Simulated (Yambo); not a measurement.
Input of a Yambo 5.3.0 run:

The input optics3.in:

```
optics
chi
Chimod= "IP"
% BndsRnXd
 1 | 32 |
%
% LongDrXd
 1 | 0 | 0 |
%
% QpntsRXd
 1 | 1 |
%
% EnRngeXd
 0 | 20 | eV
%
% DmRngeXd
 0.3 | 0.3 | eV
%
ETStpsXd= 200
```

scf.in

```
&CONTROL
  calculation = 'scf'
  prefix = 'pwscf'
  outdir = './tmp'
  pseudo_dir = './pseudo'
/
&SYSTEM
  ibrav = 0
  nat = 3
  ntyp = 2
  ecutwfc = 58
  nbnd = 19
  occupations = 'smearing'
  smearing = 'fd'
  degauss = 0.00367493
  force_symmorphic = .true.
/
&ELECTRONS
  conv_thr = 6d-10
  electron_maxstep = 120
  mixing_beta = 0.5
/
ATOMIC_SPECIES
Hf   178.4900 Hf.upf
S     32.0600 S.upf
CELL_PARAMETERS angstrom
   3.6396641800    0.0000000000    0.0000000000
  -1.8198320900    3.1520416411    0.0000000000
   0.0000000000    0.0000000000    6.0555624700
ATOMIC_POSITIONS crystal
Hf     0.0000000000    0.0000000000    0.0000000000
S      0.3333333333    0.6666666667    0.2360479500
S      0.6666666667    0.3333333333    0.7639520500
K_POINTS automatic
12 12 6 0 0 0
```

File nscf.in:

```
&CONTROL
  calculation = 'nscf'
  prefix = 'pwscf'
  outdir = './tmp'
  pseudo_dir = './pseudo'
/
&SYSTEM
  ibrav = 0
  nat = 3
  ntyp = 2
  ecutwfc = 58
  nbnd = 32
  occupations = 'fixed'
  force_symmorphic = .true.
/
&ELECTRONS
  conv_thr = 1d-08
  diago_full_acc = .true.
  diago_thr_init = 1d-06
/
ATOMIC_SPECIES
Hf   178.4900 Hf.upf
S     32.0600 S.upf
CELL_PARAMETERS angstrom
   3.6396641800    0.0000000000    0.0000000000
  -1.8198320900    3.1520416411    0.0000000000
   0.0000000000    0.0000000000    6.0555624700
ATOMIC_POSITIONS crystal
Hf     0.0000000000    0.0000000000    0.0000000000
S      0.3333333333    0.6666666667    0.2360479500
S      0.6666666667    0.3333333333    0.7639520500
K_POINTS automatic
9 9 6 0 0 0
```

Potentials or basis: PseudoDojo 0.4.1 SR PBEsol standard.

Command:

```sh
$ OMP_NUM_THREADS=1 pw.x -in scf.in > scf.out
$ OMP_NUM_THREADS=1 pw.x -in nscf.in > nscf.out
$ cd tmp/pwscf.save; p2y; mv SAVE ../..; cd ../..
$ OMP_NUM_THREADS=1 yambo
$ OMP_NUM_THREADS=1 yambo -F optics3.in -J optics3 -C optics3_out
```

Predict the electronic dielectric constant along the field.

10.99.

Predict the band gap on the k mesh, mean-field level.

1.14 eV, indirect (least direct gap 1.88 eV).

Dielectric function (along the field direction of the input):
| energy (eV) | real part | imaginary part |
| --- | --- | --- |
| 0.30 | 11.08 | 0.90 |
| 0.90 | 11.86 | 1.22 |
| 1.61 | 14.59 | 3.17 |
| 2.31 | 13.25 | 14.36 |
| 3.02 | 2.79 | 7.95 |
| 3.62 | 2.47 | 6.32 |
| 4.32 | 4.75 | 4.74 |
| 5.03 | 5.91 | 6.36 |
| 5.73 | 3.35 | 8.29 |
| 6.33 | 1.47 | 8.55 |
| 7.04 | -0.76 | 6.98 |
| 7.74 | -0.89 | 5.11 |
| 8.44 | -0.84 | 4.58 |
| 9.05 | -1.01 | 3.97 |
| 9.75 | -1.08 | 3.67 |
| 10.45 | -1.23 | 2.89 |
| 11.16 | -0.95 | 2.04 |
| 11.76 | -0.55 | 2.03 |
| 12.46 | -0.56 | 2.04 |
| 13.17 | -0.68 | 1.94 |
| 13.87 | -0.80 | 1.72 |
| 14.47 | -0.78 | 1.45 |
| 15.18 | -0.79 | 1.16 |
| 15.88 | -0.71 | 0.89 |
| 16.58 | -0.60 | 0.61 |
| 17.19 | -0.44 | 0.49 |
| 17.89 | -0.27 | 0.36 |
| 18.59 | -0.10 | 0.29 |
| 19.30 | 0.00 | 0.26 |
| 20.00 | 0.08 | 0.22 |

Caveat: spectra need much finer meshes, so this one isn't converged; independent-particle spectra lack excitons; spin-orbit coupling is left out, which moves the levels of the heavy elements; an odd mesh through Γ misses points on the zone boundary, where band edges often lie.

The gap isn't set beside the measured one, since this odd mesh misses points on the zone boundary.

Cost: the Yambo run behind this (3 atoms in its input) took 4.9 s on one thread of Intel Xeon 6975P-C (Granite Rapids). The host was shared with other jobs. The ground-state run before it isn't counted.
